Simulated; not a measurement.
# Field gradients of Ti5Si3 from run to run

Cell of run 1: a COD entry, ions relaxed with PBE at fixed cell.

Space group P6_3/mcm (No. 193); a = 7.4650, c = 5.1620 Å, γ = 120.00°.

| site | Wyckoff | site symmetry | x | y | z |
| --- | --- | --- | --- | --- | --- |
| Ti1 | 4d | 3.2 | 0.3333 | 0.6667 | 0.0000 |
| Ti5 | 6g | m2m | 0.2507 | 0.0000 | 0.2500 |
| Si | 6g | m2m | 0.6083 | 0.0000 | 0.2500 |

One atom of each set is listed.

All runs are DFT with the program (plane waves and PAW, scalar-relativistic unless spin–orbit coupling is named, Γ-centred meshes, Fermi–Dirac smearing where given) in this cell.

Run 1: PBE, atoms relaxed; 420 eV, 6×6×7 k-points, smearing 0.05 eV.
Run 2: r2SCAN, at the relaxed atoms; 500 eV, 6×6×7 k-points, smearing 0.05 eV.
Run 3: LDA, at the relaxed atoms; 420 eV, 6×6×7 k-points, smearing 0.05 eV.
Run 4: PBEsol, at the relaxed atoms; 420 eV, 6×6×7 k-points, smearing 0.05 eV.

Task: What does each run give, and what moves the gradients most?

Result: 

| run | Ti1 V_zz (η) | Ti5 V_zz (η) | Si V_zz (η) |
| --- | --- | --- | --- |
| 1 | -1.25 (0.00) | -3.79 (0.21) | 3.28 (0.62) |
| 2 | -1.07 (0.00) | -3.76 (0.17) | 3.27 (0.62) |
| 3 | -1.31 (0.00) | -3.77 (0.23) | 3.32 (0.62) |
| 4 | -1.22 (0.00) | -3.70 (0.23) | 3.26 (0.62) |

V_zz in 10²¹ V/m². Against run 1, the gradient tensors on these sites move by at most 0.18 in run 2 (Ti1), 0.06 in run 3 (Ti1), 0.09 in run 4 (Ti5).

In runs 1, 2, 3, 4 there is no gap above 0.1 eV, so the gradients can move by 10 % or more with the k-mesh. The cell isn't the equilibrium one in run 3 (calculated pressure -8 GPa), and the entry's cell may itself be off.

Run times: 4 timed runs behind this (inputs of 16 atoms) took 5.2 to 17 s of wall time each, on 4 threads of AMD EPYC 9R45 (Zen 5). Launch command: `dft run input.yaml --threads 4 --pin off --max-ram 8192MiB --backend cpu --events-out ev --progress --plain --runs-dir out`. The hosts were shared, so the times are rough. The program was a development build.
